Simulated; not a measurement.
BaNiF$_{4}$ single point

The input, for the program (plane waves, PAW):

```yaml
crystal:
  lattice:
    - [4.170544, 0.0, 0.0]
    - [2.085272, -7.265939, 0.0]
    - [0.0, 0.0, -5.823781]
  atoms:
    - { symbol: Ba, position: [0.14581, 0.70838, 0.24417] }
    - { symbol: Ba, position: [0.85419, 0.29162, 0.74417] }
    - { symbol: Ni, position: [0.41216, 0.17568, 0.2805] }
    - { symbol: Ni, position: [0.58784, 0.82432, 0.7805] }
    - { symbol: F, position: [0.302, 0.396, 0.4826] }
    - { symbol: F, position: [0.698, 0.604, 0.9826] }
    - { symbol: F, position: [0.3329, 0.3342, 0.0107] }
    - { symbol: F, position: [0.6671, 0.6658, 0.5107] }
    - { symbol: F, position: [0.5243, 0.9514, 0.0939] }
    - { symbol: F, position: [0.4757, 0.0486, 0.5939] }
    - { symbol: F, position: [0.9202, 0.1596, 0.2853] }
    - { symbol: F, position: [0.0798, 0.8404, 0.7853] }
  symmetry: { tolerance: 0.0003 }
kpoints:
  mp_grid: { grid: [7, 7, 5], shift: [0, 0, 0] }
  band_path:
    path:
      - [0.0, 0.0, 0.0]
      - [0.0, -0.5, 0.0]
      - [-0.45881757, -0.72940879, 0.0]
      - [-0.54118243, -0.27059121, 0.0]
      - [0.0, 0.0, 0.0]
      - [0.0, 0.0, 0.5]
      - [-0.54118243, -0.27059121, 0.5]
      - [-0.45881757, -0.72940879, 0.5]
      - [0.0, -0.5, 0.5]
      - [0.0, -0.5, 0.0]
      - [0.0, 0.0, 0.0]
    npoints: 6
magnetization:
  spin_polarized: false
scf:
  occupations: { method: fermi_dirac }
  lower_state_search: "off"
  max_iter: 200
hamiltonian:
  pseudopotentials: { kind: paw }
  xc: pbe
basis:
  ecutwfc: 420
  fft_grid_basis: typed
output:
  forces: true
  stress: true
  eigenvalues: true
  populations: true
  elf: true
  write_potential: true
  volumetric_format: npy
  dos:
    e_range: [-12, 8]
    de: 0.05
    projected: { site_lists: { Ba: [Ba], F: [F], Ni: [Ni] } }
checkpoint:
  read: saved_state
```

The run starts from an earlier solution of this cell. 

Excerpt of what it printed:

```
Free energy (F): -30055.4948 eV
Harris-Foulkes:  -30055.4948 eV  (|F-HF|=2.36e-8)
Internal energy: -30055.2797 eV  (E = F + TS)
E sigma→0 (E₀):  -30055.3873 eV
Entropy (-TS):   -0.2151 eV (-17.926 meV/atom)
Fermi energy:    7.6168 eV
--- Per-component energies (eV) ---
  E_band       = -1191.8829
  E_kinetic    = 2544.3003
  E_local      = -16357.4667  (includes V_loc(G=0)·N_el)
  E_nonlocal   = 1993.0473
  E_hartree    = 6799.5132
  E_xc         = -1141.1211
  E_vxc        = -1303.7238  (∫ρ·V_xc dr)
  E_paw        = -15324.6794  (= ΣΔE_a)
  E_vpaw       = -1667.0630  (= ΣTr[D̂ρ^β])
  E_aug_tail   = 0.0179  (compensation charges beyond the density's cutoff)
  E_ewald      = -8568.8912
  E_smearing   = -0.2151  (= −TS)
--- Stress (GPa, compression-positive) ---
        2.0639       0.0000       0.0000
        0.0000       0.7088       0.0000
        0.0000       0.0000       0.3043
  P = ⅓ Tr σ = 1.0257 GPa (10.257 kbar)
--- Löwdin populations: 12 sites ---
  site symbol       q [e]
     0     Ba      8.2103
     1     Ba      8.2103
     2     Ni     16.8622
     3     Ni     16.8622
     4      F      7.6932
     5      F      7.6932
     6      F      7.6917
     7      F      7.6917
     8      F      7.6109
     9      F      7.6109
    10      F      7.6426
    11      F      7.6426
  spilling = 0.0052 (of n_electrons = 112.0000)
```

Origin: a database entry at a rescaled volume. Caveats: no spin polarisation, so a magnetic state may lie lower.

Timing: the run behind this (12 atoms in its input) took 95 s of wall time on one thread (processor not recorded). The program was a development build.
